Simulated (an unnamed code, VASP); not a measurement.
# Fe: VASP beside the unnamed code

```
CELL_PARAMETERS angstrom
-1.41559 1.41559 1.41559
1.41559 -1.41559 1.41559
1.41559 1.41559 -1.41559
ATOMIC_POSITIONS crystal
Fe 0.00000 0.00000 0.00000
```

Alike in both runs: task single point; functional PBE; k mesh 22 × 22 × 22; occupations gaussian, width 0.05 eV; no spin polarisation.

|  | VASP | unnamed code |
| --- | --- | --- |
| version | VASP 6.6.1 | unnamed code |
| potentials or method | VASP PAW PBE potentials, release 64 (Fe) | scalar-relativistic, plane waves, PAW |
| plane-wave cutoff (eV) | 520 | 420 |
| valence electrons in the cell | 8 | 16 |

The unnamed code gave:

| Item | Value |
| --- | --- |
| gap on the k mesh at the Fermi level (eV) | none |
| pressure (GPa) | -17.7 |

Question: Estimate VASP's values.

Answer: gap on the k mesh at the Fermi level (eV): none; pressure (GPa): -18.0.

A gap of «none» marks a metal or a gap that the smearing closes. The two sets of potentials don't hold the same shells in valence.

Caveats: so large a pressure means that the cell lies far from this level's equilibrium, or that cutoff or potentials fall short (VASP); the run has no spin polarisation. Spin polarisation is off, so any magnetic state and its effect on volume and gap are missing.

Time and hardware:

|  | VASP | unnamed code |
| --- | --- | --- |
| wall time | not given | 1.6 s |
| run on | 1 core | 2 threads |
| processor | Intel Xeon Platinum 8559C (Emerald Rapids) | Arm Neoverse V1 |
| launch command | `mpirun -np 1 vasp_std > vasp.out` | `dft run input.yaml --threads 2 --pin off --max-ram 5120MiB --backend cpu --events-out ev --progress --plain --runs-dir out` |

Each time is that of a single run on a host shared with other jobs, which can slow it. A time includes anything else that the run computed. The unnamed code was a development build. These times show the scale of the cost.
